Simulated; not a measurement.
# DyAg: single point with PBE

The system is DyAg.

```xyz
2
Lattice="3.6230 0.0000 0.0000 0.0000 3.6230 0.0000 0.0000 0.0000 3.6230" Properties=species:S:1:pos:R:3 pbc="T T T"
Dy    1.8115    1.8115    1.8115
Ag    0.0000    0.0000    0.0000
```

- Program: an electronic-structure code
- Task: single point
- Functional: PBE
- Potentials or basis: built-in PAW
- Cutoff: 420 eV (not typed: the program's choice for these potentials)
- k mesh: 7 × 7 × 7
- Occupations: fermi-dirac, width 0.05 eV
- Spin: collinear spin, ferromagnetic start
- Starting moments: [6.5, 0.0] μB

The pressure is 3.3 GPa, the band gap on the k mesh is none (metal or under the smearing width) and the net moment is 4.65 μB per cell. The absolute moment is 4.66 μB per cell and the site moments are Dy +4.58; Ag +0.00 μB.

Levels at points of the mesh, in eV from the Fermi level:
Spin up:
```csv
k point,band 20,band 21,band 22,band 23,band 24,band 25
"(0.00, 0.00, 0.00)",-2.63,-2.47,0.81,0.81,5.02,5.02
```
Spin down:
```csv
k point,band 13,band 14,band 15,band 16,band 17,band 18,band 19,band 20,band 21,band 22
"(0.00, 0.00, 0.00)",-4.79,-4.79,-0.14,-0.14,-0.12,0.92,0.92,0.96,0.97,1.23
```

Wall time 85 s on 2 threads of Arm Neoverse V2, with other jobs on the host, peak memory 0.94 GiB.

Caveat: the magnetic or orbital state may not be the lowest; spin-orbit coupling is left out, which moves the levels of the heavy elements; without U or exact exchange the f levels are misplaced, which can close gaps and shift moments and volumes. The state reached can hang on the start; a lower one may exist.
